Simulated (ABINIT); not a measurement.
# Mg5Se (Cm) in ABINIT: reference runs

How does Mg5Se come out in PBEsol? The cell is run as given and disturbed.

All numbers are computed with ABINIT 10.8.3 (patched build); they aren't measurements. Logs are shortened: lines on timing, memory, paths and dates and some standing lists are left out, and cuts for length are marked. The log counts tension as positive stress, the text compression.

**1. The crystal as given**

The structure is monoclinic, space group Cm (No. 8). Conventional cell: a = 10.841 Å, b = 3.441 Å, c = 7.921 Å, α = 90.00°, β = 107.57°, γ = 90.00°. Se (site symmetry m) has 6 Mg at 2.69 to 2.80 Å as nearest neighbours. Mg (site symmetry m) has 2 Se at 2.80 Å as nearest neighbours. Mg (site symmetry m) has 2 Se at 2.69 Å and 1 Mg at 3.05 Å as nearest neighbours. Around Mg (site symmetry m) lie 12 Mg at 3.05 to 3.44 Å. Mg (site symmetry m) has 11 Mg at 3.17 to 3.44 Å as nearest neighbours. Around Mg (site symmetry m) lie 2 Se at 2.76 Å.

The cell comes from a database or a generator and needn't be the stable form of this composition.

**2. Single point, PBEsol**

run.abi

```
# Pseudopotentials
pp_dirpath "./"
pseudos "Se.GGA_PBE-JTH.xml, Mg.GGA_PBE-JTH.xml"

# Structure
acell 3*1.0
rprim
    10.2431999873    -3.2512964741     0.0000000000
    10.2431999873     3.2512964741     0.0000000000
    -4.5173657345     0.0000000000    14.2701326596
ntypat 2
znucl 34 12
natom 6
typat 1 2 2 2 2 2
xred
     0.5832330000     0.5832330000     0.7035260000
     0.2795880000     0.2795880000     0.6729880000
     0.9501300000     0.9501300000     0.4543990000
     0.6568750000     0.6568750000     0.2916700000
     0.3396450000     0.3396450000     0.1046700000
     0.0238620000     0.0238620000     0.9394140000
chkprim 0
chksymtnons 0
tolsym 1.0e-6

# Plane-wave basis
ecut 19.0
pawecutdg 38.0
pawxcdev 0

# k points
kptopt 1
ngkpt 8 8 4
nshiftk 1
shiftk 0.0 0.0 0.0

# Exchange and correlation
ixc -116133

# Bands and occupations
nband 34
occopt 3
tsmear 0.05 eV

# SCF cycle
nstep 100
tolvrs 1.0e-9

# Output
iomode 3
prtwf 0
prtden 0
prteig 0
prtebands 0
enunit 1
```

Potentials or basis: JTH PAW PBE v2.0.

On the command line:

```
$ mpirun --bind-to none -np 4 abinit run.abi > log 2>&1
```

run.abo:

```text
.Version 10.8.3 of ABINIT
 Symmetries : space group Cm (#  8); Bravais mC (1-face-center monocl.)
================================================================================
 Values of the parameters that define the memory need of the present run
     intxc =       0    ionmov =       0      iscf =      17    lmnmax =       8
     lnmax =       4     mgfft =      60  mpssoang =       2    mqgrid =    3960
     natom =       6  nloc_mem =       2    nspden =       1   nspinor =       1
    nsppol =       1      nsym =       2    n1xccc =       1    ntypat =       2
    occopt =       3   xclevel =       2
       mpw =        3788          nfft =      121500          nkpt =          78
Pmy_natom=         2
 PAW method is used; the additional fine FFT grid is defined by:
   mgfftf=        90    nfftf =    324000
================================================================================
================================================================================

--------------------------------------------------------------------------------
------------- Echo of variables that govern the present computation ------------
--------------------------------------------------------------------------------
 -outvars: echo values of preprocessed input variables --------
            acell      1.0000000000E+00  1.0000000000E+00  1.0000000000E+00 Bohr
              amu      7.89600000E+01  2.43050000E+01
          chkprim           0
      chksymtnons           0
             ecut      1.90000000E+01 Hartree
           enunit           1
                       outvar_i_n : Printing only first  50 k-points.
              ixc     -116133
                       outvar_i_n : Printing only first  50 k-points.
         kptrlatt        8    0    0      0    8    0      0    0    4
          kptrlen      5.20207436E+01
            natom           6
            nband          34
            ngfft          45      45      60
          ngfftdg          60      60      90
             nkpt          78
            nstep         100
             nsym           2
           ntypat           2
                       prtocc : prtvol=0, do not print more k-points.
           occopt           3
        pawecutdg      3.80000000E+01 Hartree
         pawxcdev           0
           prtden           0
        prtebands           0
           prteig           0
            prtwf           0
            rprim      1.0243199987E+01 -3.2512964741E+00  0.0000000000E+00
                       1.0243199987E+01  3.2512964741E+00  0.0000000000E+00
                      -4.5173657345E+00  0.0000000000E+00  1.4270132660E+01
          spgroup           8
           tolsym      1.00000000E-06
           tolvrs      1.00000000E-09
           tsmear      1.83746611E-03 Hartree
            typat      1  2  2  2  2  2
           useylm           1
                       outvars : Printing only first  50 k-points.
           xangst      4.6410218658E+00  1.9404536180E-17  5.3126266351E+00
                       1.4222265482E+00 -2.8934208939E-17  5.0820210964E+00
                       9.2140636131E+00  4.1071785662E-17  3.4313617839E+00
                       6.4239064873E+00  5.4570911013E-17  2.2025252949E+00
                       3.4318574311E+00  1.2693356132E-17  7.9040807290E-01
                      -1.9869705384E+00  2.8487570600E-18  7.0939181178E+00
            xcart      8.7702602707E+00  3.6669258980E-17  1.0039409349E+01
                       2.6876186652E+00 -5.4677730565E-17  9.6036280383E+00
                       1.7412056735E+01  7.7614426404E-17  6.4843340104E+00
                       1.2139423920E+01  1.0312407626E-16  4.1621695928E+00
                       6.4852706479E+00  2.3986966708E-17  1.4936547855E+00
                      -3.7548301379E+00  5.3833706427E-18  1.3405562402E+01
             xred      5.8323300000E-01  5.8323300000E-01  7.0352600000E-01
                       2.7958800000E-01  2.7958800000E-01  6.7298800000E-01
                       9.5013000000E-01  9.5013000000E-01  4.5439900000E-01
                       6.5687500000E-01  6.5687500000E-01  2.9167000000E-01
                       3.3964500000E-01  3.3964500000E-01  1.0467000000E-01
                       2.3862000000E-02  2.3862000000E-02  9.3941400000E-01
            znucl       34.00000   12.00000

================================================================================

 chkinp: Checking input parameters for consistency.

================================================================================
== DATASET  1 ==================================================================

--- !DatasetInfo
iteration_state: {dtset: 1, }
dimensions: {natom: 6, nkpt: 78, mband: 34, nsppol: 1, nspinor: 1, nspden: 1, mpw: 3788, }
cutoff_energies: {ecut:  19.0, pawecutdg:  38.0, }
electrons: {nelect:   5.60000000E+01, charge:   0.00000000E+00, occopt:   3.00000000E+00, tsmear:   1.83746611E-03, }
[... 124 lines left out ...]
       0.279588000000      0.279588000000      0.672988000000
       0.950130000000      0.950130000000      0.454399000000
       0.656875000000      0.656875000000      0.291670000000
       0.339645000000      0.339645000000      0.104670000000
       0.023862000000      0.023862000000      0.939414000000
 rms dE/dt=  1.1222E-02; max dE/dt=  2.9151E-02; dE/dt below (all hartree)
    1      -0.004545519050     -0.004545519050      0.003354736674
    2       0.011486194539      0.011486194539     -0.002416960934
    3      -0.008419891940     -0.008419891940     -0.024904163922
    4       0.002951696254      0.002951696254     -0.013564219134
    5       0.002668793417      0.002668793417      0.010705425271
    6      -0.001089872536     -0.001089872536      0.029150542240

 cartesian coordinates (angstrom) at end:
    1      4.64102186577063     0.00000000000000     5.31262663506599
    2      1.42222654824000    -0.00000000000000     5.08202109641974
    3      9.21406361311286     0.00000000000000     3.43136178385355
    4      6.42390648734999     0.00000000000000     2.20252529494247
    5      3.43185743110130     0.00000000000000     0.79040807289618
    6     -1.98697053844876     0.00000000000000     7.09391811781495

 cartesian forces (hartree/bohr) at end:
    1      0.00049340887978     0.00000000000000    -0.00005173520754
    2     -0.00107169905613     0.00000000000000    -0.00014272716842
    3      0.00087164740818     0.00000000000000     0.00204828327713
    4     -0.00023851232786    -0.00000000000000     0.00090218725055
    5     -0.00021089372838    -0.00000000000000    -0.00078979989950
    6      0.00015604882442    -0.00000000000000    -0.00196620825222
 frms,max,avg= 8.0965317E-04 2.0482833E-03  -4.965E-05  0.000E+00 -4.288E-05 h/b

 cartesian forces (eV/Angstrom) at end:
    1      0.02537210472668     0.00000000000000    -0.00266033133468
    2     -0.05510898121622     0.00000000000000    -0.00733932609038
    3      0.04482191186943     0.00000000000000     0.10532696095859
    4     -0.01226479702569    -0.00000000000000     0.04639233370553
    5     -0.01084459153850    -0.00000000000000    -0.04061314375250
    6      0.00802435318430    -0.00000000000000    -0.10110649348656
 frms,max,avg= 4.1634040E-02 1.0532696E-01  -2.553E-03  0.000E+00 -2.205E-03 e/A
 length scales=  1.000000000000  1.000000000000  1.000000000000 bohr
              =  0.529177210544  0.529177210544  0.529177210544 angstroms
 Fermi (or HOMO) energy (eV) =   3.71328   Average Vxc (eV)=  -8.56600
 Eigenvalues (   eV  ) for nkpt=  78  k points:
 kpt#   1, nband= 34, wtk=  0.00391, kpt=  0.0000  0.0000  0.0000 (reduced coord)
 -72.27024  -72.08976  -72.05977  -72.00728  -71.99005  -39.22142  -39.20721  -39.20419
 -39.03319  -39.03017  -39.02989  -39.00714  -39.00582  -38.99251  -38.95802  -38.95220
 -38.94240  -38.93230  -38.92616  -38.92025  -10.10863   -1.98056   -1.70594   -0.79163
   1.06544    2.01083    2.51443    2.94538    3.84999    5.65953    6.49769    7.18927
   7.39824    7.94543
 prteigrs : prtvol=0 or 1, do not print more k-points.

--- !EnergyTerms
iteration_state     : {dtset: 1, }
comment             : Components of total free energy in Hartree
kinetic             :  2.07085317311568E+01
hartree             :  7.93138040604146E+01
xc                  : -1.21335121390437E+01
Ewald energy        : -1.40694867824569E+02
psp_core            :  5.25502571709407E+00
local_psp           : -2.37284182469526E+02
PAW spherical_terms : -4.19891417446740E+01
internal            : -3.26824342669147E+02
'-kT*entropy'       : -6.11270672739782E-04
total_energy        : -3.26824953939820E+02
total_energy_eV     : -8.89336005648139E+03
...

--- !EnergyTermsDC
iteration_state     : {dtset: 1, }
comment             : '"Double-counting" decomposition of free energy'
band_energy         : -6.98522252263026E+01
Ewald energy        : -1.40694867824569E+02
psp_core            :  5.25502571709407E+00
xc_dc               : -8.02061986017772E+01
PAW spherical_terms : -4.13260800315814E+01
internal            : -3.26824345967136E+02
'-kT*entropy'       : -6.11270672739782E-04
total_energy_dc     : -3.26824957237809E+02
total_energy_dc_eV  : -8.89336014622423E+03
...

--- !EnergyTermsWithPAWCore
iteration_state     : {dtset: 1, }
comment             : 'Components of total free energy, including PAW core contributions'
Total energy        : -3.42800648848667E+03
Total energy DC     : -3.42800649178465E+03
Total energy (eV)   : -9.32808086119397E+04
Total energy DC (eV): -9.32808087016825E+04
...

 Cartesian components of stress tensor (hartree/bohr^3)
  sigma(1 1)=  6.11259297E-05  sigma(3 2)=  0.00000000E+00
  sigma(2 2)=  2.11439081E-05  sigma(3 1)= -7.25883012E-06
  sigma(3 3)=  4.93117254E-05  sigma(2 1)=  0.00000000E+00

-Cartesian components of stress tensor (GPa)         [Pressure= -1.2904E+00 GPa]
- sigma(1 1)=  1.79838694E+00  sigma(3 2)=  0.00000000E+00
- sigma(2 2)=  6.22075253E-01  sigma(3 1)= -2.13562155E-01
- sigma(3 3)=  1.45080105E+00  sigma(2 1)=  0.00000000E+00

== END DATASET(S) ==============================================================
================================================================================

 -outvars: echo values of variables after computation  --------
            acell      1.0000000000E+00  1.0000000000E+00  1.0000000000E+00 Bohr
           etotal     -3.2682495724E+02
            fcart      4.9340887978E-04  6.5085270132E-21 -5.1735207537E-05
                      -1.0716990561E-03  2.9378644835E-20 -1.4272716842E-04
                       8.7164740818E-04  1.3497951578E-20  2.0482832771E-03
                      -2.3851232786E-04 -3.0589888450E-20  9.0218725055E-04
                      -2.1089372838E-04 -2.8687540471E-21 -7.8979989950E-04
                       1.5604882442E-04 -1.5926480929E-20 -1.9662082522E-03
            rprim      1.0243199987E+01 -3.2512964741E+00  0.0000000000E+00
                       1.0243199987E+01  3.2512964741E+00  0.0000000000E+00
                      -4.5173657345E+00  0.0000000000E+00  1.4270132660E+01
           strten      6.1125929731E-05  2.1143908079E-05  4.9311725357E-05
                       0.0000000000E+00 -7.2588301202E-06  0.0000000000E+00
           xangst      4.6410218658E+00  1.9404536180E-17  5.3126266351E+00
                       1.4222265482E+00 -2.8934208939E-17  5.0820210964E+00
                       9.2140636131E+00  4.1071785662E-17  3.4313617839E+00
                       6.4239064873E+00  5.4570911013E-17  2.2025252949E+00
                       3.4318574311E+00  1.2693356132E-17  7.9040807290E-01
                      -1.9869705384E+00  2.8487570600E-18  7.0939181178E+00
             xred      5.8323300000E-01  5.8323300000E-01  7.0352600000E-01
                       2.7958800000E-01  2.7958800000E-01  6.7298800000E-01
                       9.5013000000E-01  9.5013000000E-01  4.5439900000E-01
                       6.5687500000E-01  6.5687500000E-01  2.9167000000E-01
                       3.3964500000E-01  3.3964500000E-01  1.0467000000E-01
                       2.3862000000E-02  2.3862000000E-02  9.3941400000E-01
 Calculation completed.
```

Run time: 2.6 min. Hardware: 4 MPI ranks of Arm Neoverse V1, shared host; peak memory 0.84 GiB.

Results:

```
Free energy                                           : -8893.3601 eV
Pressure                                              : -1.3 GPa
Largest force                                         : 0.114 eV/Å
Band gap on the k mesh                                : none (metal or under the smearing width)
Valence electrons inside the program's atomic spheres : Se 4.01; Mg 8.19, 8.21, 8.20
```

Forces in eV/Å, atoms in the order of the input:
```
Se   0.025  0.000 -0.003
Mg  -0.055  0.000 -0.007
Mg   0.045  0.000  0.105
Mg  -0.012  0.000  0.046
Mg  -0.011  0.000 -0.041
Mg   0.008  0.000 -0.101
```

Stress tensor (GPa, compression positive):
```
-1.80  0.00  0.21
 0.00 -0.62  0.00
 0.21  0.00 -1.45
```

Levels at points of the mesh, in eV from the Fermi level:
| k point | band 26 | band 27 | band 28 | band 29 | band 30 | band 31 |
| --- | --- | --- | --- | --- | --- | --- |
| (0.00, 0.00, 0.00) | -1.70 | -1.20 | -0.77 | 0.14 | 1.95 | 2.78 |
| (0.50, 0.00, 0.00) | -1.86 | -0.81 | -0.32 | -0.04 | 0.22 | 1.42 |
| (0.50, 0.50, 0.00) | -2.11 | -1.23 | -0.34 | 1.20 | 1.87 | 3.24 |
| (0.00, 0.00, 0.50) | -1.23 | -1.20 | -0.39 | 0.11 | 0.30 | 1.17 |
| (0.50, 0.00, 0.50) | -1.48 | -1.40 | 0.12 | 0.24 | 0.86 | 1.33 |
| (0.50, 0.50, 0.50) | -2.10 | -1.23 | -0.52 | 1.16 | 1.79 | 3.09 |

Caveat: the PAW data sets were made with another functional, which shifts forces and pressure a little.

**3. Single point, PBEsol (atoms moved at random, drawn with an rms of 0.05 Å)**

run.abi

```
# Pseudopotentials
pp_dirpath "./"
pseudos "Se.GGA_PBE-JTH.xml, Mg.GGA_PBE-JTH.xml"

# Structure
acell 10.7468169586 10.7468169586 14.9680753372
rprim
     0.9531380340    -0.3025357635     0.0000000000
     0.9531380340     0.3025357635     0.0000000000
    -0.3018000399     0.0000000000     0.9533712477
ntypat 2
znucl 34 12
natom 6
typat 1 2 2 2 2 2
xcart
     8.6494236591    -0.0029326694    10.0851879350
     2.7621334566     0.0033911022     9.6064249843
    17.4328798048    -0.0562246699     6.3840292479
    12.1776183085     0.0195597996     4.1486843174
     6.4393178141     0.0122346286     1.5644917240
    -3.8516255280     0.1160257660    13.4371992864
chkprim 0
chksymtnons 0
tolsym 1.0e-6

# Plane-wave basis
ecut 517.016339 eV
pawecutdg 38.0
pawxcdev 0

# k points
kptopt 1
ngkpt 8 8 4
nshiftk 1
shiftk 0.0 0.0 0.0

# Exchange and correlation
ixc -116133

# Bands and occupations
nband 34
occopt 3
tsmear 0.05 eV

# SCF cycle
nstep 100
tolvrs 1.0e-9

# Output
iomode 3
prtwf 0
prtden 0
prteig 0
prtebands 0
enunit 2
```

Potentials or basis: JTH PAW PBE v2.0.

On the command line:

```
$ mpirun --bind-to none -np 4 abinit run.abi > log 2>&1
```

run.abo:

```text
.Version 10.8.3 of ABINIT
 Symmetries : space group P1 (#  1); Bravais aP (primitive triclinic)
================================================================================
 Values of the parameters that define the memory need of the present run
     intxc =       0    ionmov =       0      iscf =      17    lmnmax =       8
     lnmax =       4     mgfft =      60  mpssoang =       2    mqgrid =    3960
     natom =       6  nloc_mem =       2    nspden =       1   nspinor =       1
    nsppol =       1      nsym =       1    n1xccc =       1    ntypat =       2
    occopt =       3   xclevel =       2
       mpw =        3788          nfft =      121500          nkpt =         132
Pmy_natom=         2
 PAW method is used; the additional fine FFT grid is defined by:
   mgfftf=        90    nfftf =    324000
================================================================================
================================================================================

[... 320 lines left out ...]
                       2.7164406274E-03  1.3659229322E-03  6.7883732435E-03
                      -1.5964146745E-03  6.8346208887E-05  1.5151785507E-03
                      -4.1192893419E-04  7.9564608432E-05 -3.6786002347E-03
                       1.4680699334E-03 -2.2213649849E-03 -1.8081470761E-03
            rprim      9.5313803400E-01 -3.0253576350E-01  0.0000000000E+00
                       9.5313803400E-01  3.0253576350E-01  0.0000000000E+00
                      -3.0180003990E-01  0.0000000000E+00  9.5337124770E-01
           strten      7.1030196561E-05  2.2025261535E-05  5.1303659704E-05
                       3.9068229356E-06 -5.8485178513E-06  3.6951367149E-07
           xangst      4.5770778847E+00 -1.5519018125E-03  5.3368516193E+00
                       1.4616580777E+00  1.7944940029E-03  5.0835011765E+00
                       9.2250827069E+00 -2.9752813981E-02  3.3782827894E+00
                       6.4441180876E+00  1.0350600191E-02  2.1953891945E+00
                       3.4075402387E+00  6.4742866346E-03  8.2789336643E-01
                      -2.0381924530E+00  6.1398191203E-02  7.1106596359E+00
             xred      5.7849299995E-01  5.7759099996E-01  7.0673399998E-01
                       2.8274699997E-01  2.8378999997E-01  6.7318399998E-01
                       9.5824299995E-01  9.4094999995E-01  4.4736999999E-01
                       6.5552299996E-01  6.6153899997E-01  2.9072499999E-01
                       3.3661499999E-01  3.4037799998E-01  1.0963400000E-01
                       1.7829999681E-03  3.7468999980E-02  9.4163099998E-01
 Calculation completed.
```

Run time: 4.2 min. Hardware: 4 MPI ranks of Arm Neoverse V1, shared host; peak memory 0.96 GiB.

Results:

* Free energy: -8893.3255 eV
* Pressure: -1.4 GPa
* Largest force: 0.382 eV/Å
* Band gap on the k mesh: none (metal or under the smearing width)
* Valence electrons inside the program's atomic spheres: Se 3.99; Mg 8.19, 8.21, 8.20

Forces on the atoms (eV/Å):
```
Se   0.086  0.024 -0.126
Mg  -0.197  0.012 -0.019
Mg   0.140  0.070  0.349
Mg  -0.082  0.004  0.078
Mg  -0.021  0.004 -0.189
Mg   0.075 -0.114 -0.093
```

Stress tensor (GPa, compression positive):
```
-2.09 -0.01  0.17
-0.01 -0.65 -0.11
 0.17 -0.11 -1.51
```

Caveat: the PAW data sets were made with another functional, which shifts forces and pressure a little.
